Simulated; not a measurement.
Property card for BiPt

Level of theory: DFT PBE, scalar-relativistic, plane waves, PAW.

Cutoff 420 eV; k points 12×12×8 on the computed 4-atom cell (Γ-centred); Gaussian smearing, width 0.10 eV; no spin polarisation.

The structure is relaxed at this level of theory with its symmetry kept. Whether it is the stable form of this composition wasn't checked.

It takes space group P6_3/mmc (No. 194, hexagonal). Conventional cell: a = 4.428 Å, b = 4.428 Å, c = 5.572 Å, α = 90.00°, β = 90.00°, γ = 120.00°. Bi (site symmetry -6m2) has 6 Pt at 2.91 Å as nearest neighbours. Pt (site symmetry -3m) is surrounded by 2 Pt at 2.79 Å and 6 Bi at 2.91 Å.

```
Volume per atom                                                   : 23.66 Å³
Formation energy from the elements' standard states (uncorrected) : -0.270 eV/atom
Kohn–Sham band gap                                                : none (metal)
Density of states at the Fermi level                              : 2.01 states/eV per cell
Löwdin character within 0.5 eV of the Fermi level                 : Bi 6p 52 %, Pt 5d 36 %, unprojected 4 %
Bader charges (e)                                                 : Bi (2 in the cell) 0.70, Pt (2 in the cell) -0.70
```

Spin-orbit coupling is left out, which matters for the bands of heavy elements.

Cost: 1 run of about 0.83 core-minutes, on Intel Xeon 6975P-C (Granite Rapids) (shared hosts).